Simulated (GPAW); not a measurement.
AgCl (Chlorargyrite):

```
CELL_PARAMETERS angstrom
0.00000 2.73500 2.73500
2.73500 0.00000 2.73500
2.73500 2.73500 0.00000
ATOMIC_POSITIONS crystal
Ag 0.00000 0.00000 0.00000
Cl 0.50000 0.50000 0.50000
```

| Item | Value |
| --- | --- |
| Program | GPAW 26.7.0 |
| Task | relaxation of cell and atoms |
| Functional | PBEsol |
| Dispersion | D3(BJ) |
| Potentials or basis | PAW data sets generated in the run's folder for this functional |
| Cutoff | 600 eV |
| Basis | pw |
| k mesh | 8 × 8 × 8 |
| Occupations | fermi-dirac, width 0.05 eV |
| Spin | no spin polarisation |

At the start: pressure -2.9 GPa; volume 20.46 Å³/atom.

Question: Where does the relaxation end?

Answer: Over 4 steps the energy falls by 9.1 meV/atom and the volume is 19.44 Å³/atom (-5.0 %); space group Fm-3m (No. 225, to 0.05 Å).

Step by step:
| step | energy change (eV) | largest force (eV/Å) | pressure (GPa) | volume (Å³) |
| --- | --- | --- | --- | --- |
| 1 | 0.0000 | 0.0000 | -2.89 | 40.92 |
| 2 | -0.0052 | 0.0000 | -2.49 | 40.59 |
| 3 | -0.0179 | 0.0000 | 0.25 | 38.73 |
| 4 | -0.0182 | 0.0000 | -0.02 | 38.89 |

Final structure:
```
Ag Cl
1.0
     0.00000    2.68907    2.68907
     2.68907    0.00000    2.68907
     2.68907    2.68907    0.00000
Ag Cl
1 1
Cartesian
  0.0000 0.0000 0.0000
  2.6891 2.6891 2.6891
```

Caveat: the real-space grid changes only in steps as the cell moves.

The PBEsol+D3(BJ) cell relaxation behind this (2 atoms in its input) needed 78 s of wall time on one thread of Intel Xeon Platinum 8259CL (Skylake/Cascade Lake). The host was shared, so the time is rough.
